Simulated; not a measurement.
# TlF (I4/mmm) in the unnamed code: convergence with ecutfock ratio

Aim: find how far ecutfock ratio must go before the results for TlF settle, at HSE06. This setting moves, with any that are tied to it; all else stays.

All numbers are computed with the unnamed code; they aren't measurements. Logs are shortened: lines on timing, memory, paths and dates and some standing lists are left out, and cuts for length are marked.

### 1 The structure

The structure is tetragonal, space group I4/mmm (No. 139). Conventional cell: a = 3.804 Å, b = 3.804 Å, c = 6.120 Å, α = 90.00°, β = 90.00°, γ = 90.00°. Around Tl (site symmetry 4/mmm) lie 6 F at 2.69 to 3.06 Å. F (site symmetry 4/mmm) is surrounded by 6 Tl at 2.69 to 3.06 Å.

### 2 With ecutfock ratio 1

input.yaml

```yaml
crystal:
  lattice:
    - [-1.902, 1.902, 3.06]
    - [1.902, -1.902, 3.06]
    - [1.902, 1.902, -3.06]
  atoms:
    - { symbol: Tl, position: [0.0, 0.0, 0.0] }
    - { symbol: F, position: [0.5, 0.5, 0.0] }
hamiltonian:
  xc: hse06
  pseudopotentials: { kind: paw }
kpoints:
  mp_grid: { grid: [5, 5, 5] }
scf:
  occupations: { method: gaussian, width: 0.05 }
  exx: { ecutfock_ratio: 1 }
output:
  forces: true
  stress: true
  eigenvalues: true
```

Potentials or basis: unnamed-code PAW.

The run is started by

```sh
$ dft run input.yaml --threads 2 --pin off --max-ram 5632MiB --backend cpu --events-out ev --progress --plain --runs-dir out
```

The log of the run:

```text
Warning: output.stress: scf.convergence.dr2_threshold = 1e-7 eV (the SCF's general default) is looser than the 2e-10 eV advised for a printed stress (1e-10 eV for each atom of the cell: 2). What an SCF threshold leaves in a stress goes as its square root, and in the free energy as the threshold itself, and one threshold admits the most on a small cell: of the crystals measured, under no hybrid functional and no lock of the moments, on runs that ended without the residual-converged pass, on stresses that held no estimate of that error, the worst erred by over 100 MPa in a component at 1e-7 eV an atom and by under 5 at 1e-10. Set scf.convergence.dr2_threshold to 2e-10 eV or tighter. The threshold is an SCF's pass mark: one that does not reach it within its budget of iterations ends unconverged, or closes short of it on a stop that the run arms, and scf.convergence.dr2_threshold's page says what that costs each kind of run
Warning: output.stress: scf.exx.energy_threshold = 1e-6 eV is looser than the 2e-8 eV advised for a stress under a hybrid functional (1e-8 eV for each atom of the cell: 2). Every SCF of the exchange loop can meet its threshold on dr2 while the loop round them stops early: no threshold on dr2 bounds what that leaves in the stress. Set scf.exx.energy_threshold to 2e-8 eV or tighter. The threshold is the loop's pass mark: a loop that does not reach it within its budget of cycles ends unconverged, and scf.exx.energy_threshold's page has the law
settings of this run that can trade accuracy for cost: scf.exx.ecutfock_ratio: 1 (norm-conserving) | under the files' recommended ratio and basis.ecutrho_ratio (paw). Do not mix this run's numbers with those of runs without the same settings; the input reference describes each key
Warning: RAYON_NUM_THREADS=2 ignored (pool sized by the plan → 2); use --threads N
Engine: dft, x86_64-unknown-linux-gnu
Pseudopotentials: kind: paw
Pseudopotential: Tl, paw, valence charge 13, recommended cutoff 420 eV (normal), Tl.paw
Pseudopotential: F, paw, valence charge 7, recommended cutoff 420 eV (normal), F.paw
Functional definition: HSE06
  parameter a = 0.25
  parameter omega = 0.11/bohr
  exchange = pbe_x - a*pbe_x_sr(omega) + a*exact_x_sr(omega)
  correlation = pbe_c
Crystal: 2 atoms, lattice volume = 44.279 Å³
Basis set: ecut = 420 eV, 863 PW (Γ), exchange–correlation on 60×60×60 points (8 copies of the dense FFT grid, shifted against one another)
Bands: 14, of which v1, the nominal top of the filled ones, is band 10 counted from 1 (9 counted from 0)
Symmetry: 16 space group operations
Space group: I4/mmm (ITA 139), of the structure as read, at distance tolerance 3.5e-5 Å
k-points: 18 of 125
Non-local potential: Tl, projectors of the file, l = 0: 2, l = 1: 2, l = 2: 2, l = 3: 1
Non-local potential: F, projectors of the file, l = 0: 2, l = 1: 2, l = 2: 1
PAW form: soft (Blöchl's): semilocal exchange-correlation on the pseudo side does not see the compensation charge
PAW frozen core: Tl, regenerated for the run's functional, and the local potential with it (the file was generated under x = pbe(κ = 0.804, μ = 0.2195149727645171), c = pbe(β = 0.06672455060314922))
PAW frozen core: F, regenerated for the run's functional, and the local potential with it (the file was generated under x = pbe(κ = 0.804, μ = 0.2195149727645171), c = pbe(β = 0.06672455060314922))
PAW one-centre angular grid: Tl, 590 points (default); XC on 64 Gauss nodes
PAW one-centre angular grid: F, 110 points (default); XC on 64 Gauss nodes
Initial density: superposition of atomic densities (neutral atoms: chi_scale 0, normalization atom), corrected by the library's trained network
Initial wavefunctions: pseudopotential atomic-orbital guess
Functional: x = pbe(κ = 0.804, μ = 0.2195149727645171), c = pbe(β = 0.06672455060314922), warm-up for x = pbe(κ = 0.804, μ = 0.2195149727645171) + 0.25 (exact − pbe) at short range (hse, ω = 0.20786987370883472 Å⁻¹), c = pbe(β = 0.06672455060314922); HSE06 as pw.x's `hse` composes it (authors' and Libxc's form: `xc: wpbeh`)
SCF iter   1: F=—  HF=-12253.077148 eV  |F-HF|=—  |Δ(HF+E_count)|=         —  Δρ=1.73e-3  dr2=5.04e-4  ethr=1.77e-3  ⟨swp⟩=2.0  Hψ=1620  notcnv=0
preconditioner: auto → none  [insulator: Δε(μ)=2.987 eV  Ē_g=15.291 eV  σ=0.050 eV  W_gap=1.00  n_scr=14 (ndim 8)  ℏωp=25.0 eV  f_vac=0.045  D(μ)=0.00/eV (n_scr^D=0)]
SCF iter   2: F=-12253.077092 eV  HF=-12253.077230 eV  |F-HF|=1.38e-4  |Δ(HF+E_count)|=   8.20e-5  Δρ=1.12e-3  dr2=2.46e-4  ethr=2.52e-6  ⟨swp⟩=3.8  Hψ=604  notcnv=0  defer=5
SCF 1 stopped early in 2 iterations: F = -12253.077092 eV  dr2 = 2.46e-4
[... 20 lines left out ...]
SCF iter   1: F=—  HF=-12256.068510 eV  |F-HF|=—  |Δ(HF+E_count)|=         —  Δρ=8.45e-5  dr2=9.08e-7  ethr=2.80e-7  ⟨swp⟩=4.6  Hψ=627  notcnv=0
preconditioner: auto → none  [insulator: Δε(μ)=3.948 eV  Ē_g=17.454 eV  σ=0.050 eV  W_gap=1.00  n_scr=14 (ndim 8)  ℏωp=25.0 eV  f_vac=0.054  D(μ)=0.00/eV (n_scr^D=0)]
SCF iter   2: F=—  HF=-12256.068510 eV  |F-HF|=—  |Δ(HF+E_count)|=   1.48e-7  Δρ=1.68e-5  dr2=8.46e-8  ethr=4.43e-9  ⟨swp⟩=4.0  Hψ=568  notcnv=0
SCF iter   3: F=-12256.068510 eV  HF=-12256.068510 eV  |F-HF|=1.50e-9  |Δ(HF+E_count)|=   2.18e-8  Δρ=3.15e-6  dr2=9.65e-9  ethr=3.12e-10  ⟨swp⟩=3.0  Hψ=561  notcnv=0
SCF 3 converged in 3 iterations: F = -12256.068510 eV  dr2 = 9.65e-9
  Residual-converged pass: ⟨swp⟩=2.9  Hψ=577  notcnv=0  max |occ|·‖R‖ = 2.2e-6 eV (tolerance 2.4e-6 eV)  dr2=9.52e-9  dr2_onsite=2.87e-10  max |Δocc| = 0.0e0
hybrid outer 2: dexx = +1.513e-7 eV, tail = 2.14e-8 eV, Δε = 2.27e-3 eV (about 1.21e-4 eV left of the loop's levels)
hybrid SCF converged: 2 outer / 9 inner (+2 warm-up), last move |dexx| = 1.51e-7 eV, tail = 2.14e-8 eV
Stability not checked: this state was not tested for a lower state beside it, because the functional holds exact exchange (a hybrid, or Hartree-Fock), whose exchange loop this test does not read (fock_operator; see scf.lower_state_search)
Free energy (F): -12256.068510 eV
Frozen-core exchange: fock
Harris-Foulkes:  -12256.068510 eV  (|F-HF|=1.50e-9)
Internal energy: -12256.068510 eV  (E = F + TS)
E sigma→0 (E₀):  -12256.068510 eV
Fermi energy:    6.367975 eV
--- Per-component energies (eV) ---
  E_band       = -86.811005
  E_kinetic    = 541.621545
  E_local      = -1564.920477  (includes V_loc(G=0)·N_el)
  E_nonlocal   = 389.036895
  E_hartree    = 583.696718
  E_xc         = -248.282227
  E_vxc        = -195.192261  (∫ρ·V_xc dr)
  E_exx        = -54.198648  (= α·E_x^exact, valence–valence)
  E_paw        = -10375.493542  (= ΣΔE_a)
  E_vpaw       = -316.353298  (= ΣTr[D̂ρ^β])
  E_aug_tail   = 0.002070  (compensation charges beyond the density's cutoff)
  E_ewald      = -1528.004568
  E_core_change = 0.473731  (= ΣΔE_core)
  E_smearing   = -0.000000  (= −TS)
  E_closure    = -0.000007  (closes the sum)
  Σ components = -12256.068510   (vs F -12256.068510, Δ=0.00e0)
--- Forces (eV/Å), atoms counted from 1 ---
  atom   1  Tl     0.00000000     0.00000000    -0.00000000
  atom   2  F      0.00000000     0.00000000    -0.00000000
  max |Σ_I F_I| component: 7.49e-30 eV/Å
--- Stress (GPa, compression-positive) ---
        3.243296       0.000000      -0.000000
        0.000000       3.243296       0.000000
       -0.000000       0.000000      -0.648924
  P = ⅓ Tr σ = 1.9459 GPa (19.459 kbar)
--- Band table (eV; the first three rows and the last of 18) ---
  k-point 0: bands = ["-18.8043", "-6.0886", "-6.0395", "-6.0395", "-6.0291", "-5.8838", "-0.3170", "1.1715", "1.1715", "1.4430", "14.5889", "16.3095", "16.3095", "18.0092"]
  k-point 1: bands = ["-18.7695", "-6.0777", "-6.0638", "-6.0101", "-5.9971", "-5.9299", "-0.7089", "1.0438", "1.3981", "2.7439", "12.3950", "13.2535", "14.2467", "15.7541"]
  k-point 2: bands = ["-18.7364", "-6.1395", "-5.9869", "-5.9444", "-5.8725", "-5.8225", "-0.1006", "0.7495", "1.2350", "2.9099", "9.9695", "12.2710", "12.9725", "14.4526"]
  k-point 17: bands = ["-18.7467", "-6.1152", "-5.9911", "-5.9538", "-5.9180", "-5.9142", "0.0801", "0.6259", "1.1768", "3.1275", "8.9334", "11.2447", "13.6989", "17.0838"]
settings of this run that can trade accuracy for cost: scf.exx.ecutfock_ratio: 1 (norm-conserving) | under the files' recommended ratio and basis.ecutrho_ratio (paw). Do not mix this run's numbers with those of runs without the same settings; the input reference describes each key
```

It took 29 s on 2 threads of Intel Xeon at 2.50GHz (Skylake/Cascade Lake), shared host; peak memory 0.78 GiB.

Results:

```
Free energy            : -12256.0685 eV
Pressure               : 1.9 GPa
Band gap on the k mesh : 3.95 eV, indirect (least direct gap 3.99 eV)
```

### 3 With ecutfock ratio 2

input.yaml: that of step 2 with these lines changed.

```diff
@@ -15,3 +15,3 @@
   occupations: { method: gaussian, width: 0.05 }
-  exx: { ecutfock_ratio: 1 }
+  exx: { ecutfock_ratio: 2 }
 output:
```

Potentials or basis: unnamed-code PAW.

The run is started by

```sh
$ dft run input.yaml --threads 2 --pin off --max-ram 5632MiB --backend cpu --events-out ev --progress --plain --runs-dir out
```

Wall time 42 s (2 threads of Intel Xeon at 2.50GHz (Skylake/Cascade Lake), shared host); peak memory 0.83 GiB.

Results:

- Free energy: -12256.2053 eV
- Pressure: 1.9 GPa
- Band gap on the k mesh: 3.95 eV, indirect (least direct gap 3.99 eV)

### 4 With ecutfock ratio 3

input.yaml: that of step 3 with these lines changed.

```diff
@@ -15,3 +15,3 @@
   occupations: { method: gaussian, width: 0.05 }
-  exx: { ecutfock_ratio: 2 }
+  exx: { ecutfock_ratio: 3 }
 output:
```

The run is started by

```sh
$ dft run input.yaml --threads 2 --pin off --max-ram 5632MiB --backend cpu --events-out ev --progress --plain --runs-dir out
```

It took 36 s on 2 threads of Intel Xeon at 2.50GHz (Skylake/Cascade Lake), shared host; peak memory 0.92 GiB.

It converged, with:

```
Free energy            : -12256.2071 eV
Pressure               : 1.9 GPa
Band gap on the k mesh : 3.95 eV, indirect (least direct gap 3.99 eV)
```

### 5 With ecutfock ratio 4

input.yaml: that of step 4 with these lines changed.

```diff
@@ -15,3 +15,3 @@
   occupations: { method: gaussian, width: 0.05 }
-  exx: { ecutfock_ratio: 3 }
+  exx: { ecutfock_ratio: 4 }
 output:
```

The run is started by

```sh
$ dft run input.yaml --threads 2 --pin off --max-ram 5632MiB --backend cpu --events-out ev --progress --plain --runs-dir out
```

Wall time 37 s (2 threads of Intel Xeon at 2.50GHz (Skylake/Cascade Lake), shared host); peak memory 0.97 GiB.

Results (log left out):

```
Free energy            : -12256.2071 eV
Pressure               : 1.9 GPa
Band gap on the k mesh : 3.95 eV, indirect (least direct gap 3.99 eV)
```

### 6 The series at a glance

```
ecutfock ratio  energy less the tightest run, at zero smearing (meV/atom)  SCF cycles  CPU time (s)  peak memory (GiB)
             1                                                      69.29          11            50               0.78
             2                                                       0.89          11            58               0.83
             3                                                       0.01          11            64               0.92
             4                                                       0.00          11            66               0.97
```

Against the tightest run, the energy stays within 1 meV/atom from 2 on. The tightest run that finished is the yardstick and may itself not be fully converged.

Caveats: all runs use coarse meshes; odd divisions of the mesh miss points on the zone boundary, where band edges often lie, so the gap on the mesh can be too wide; spin-orbit coupling is left out, which as a rule narrows the gap of such compounds by several tenths of an eV; the PAW data sets come from PBE, with cores solved anew for the run's functional, which leaves a small shift of forces and pressure; the thresholds are loose for stress.
